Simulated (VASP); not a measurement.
Al2O3, 10 atoms in the cell. Symmetry: R-3, No. 148, trigonal system. Conventional cell: a = 4.798 Å, b = 4.798 Å, c = 13.388 Å, α = 90.00°, β = 90.00°, γ = 120.00°. Al (site symmetry 3) has 6 O at 1.83 to 2.00 Å as nearest neighbours. Around Al (site symmetry -3) lie 6 O at 1.92 Å. Around Al (site symmetry -3) lie 6 O at 1.91 Å. O (site symmetry 1) is surrounded by 4 Al at 1.83 to 2.00 Å. Measurements of this composition are mostly on another form, of space group No. 167.

- Program: VASP 6.6.1
- Task: relaxation of cell and atoms
- Functional: PBE
- Potentials or basis: VASP PAW PBE potentials, release 64 (Al, O)
- Cutoff: 600 eV
- k mesh: 7 × 7 × 7
- Occupations: fermi-dirac, width 0.05 eV
- Spin: no spin polarisation
- Further INCAR settings: ALGO = Normal; EDIFF = 1e-06; IBRION = 2; EDIFFG = -0.02; NSW = 60; ISIF = 3

Potentials or basis: VASP PAW PBE potentials, release 64 (Al, O).

Launch:

```sh
$ cat potpaw_PBE.64/Al/POTCAR potpaw_PBE.64/O/POTCAR > POTCAR
$ mpirun -np 1 vasp_std > vasp.out
```

Hardware: 1 thread of Intel(R) Xeon(R) 6975P-C (Granite Rapids), with other jobs on the host.

Question: Estimate the wall time of this run.

Answer: Wall time 6.4 min on 1 thread of Intel(R) Xeon(R) 6975P-C (Granite Rapids) (shared host), peak memory 0.35 GiB. Counts: scf iterations 48, k points 60, ion steps 7.
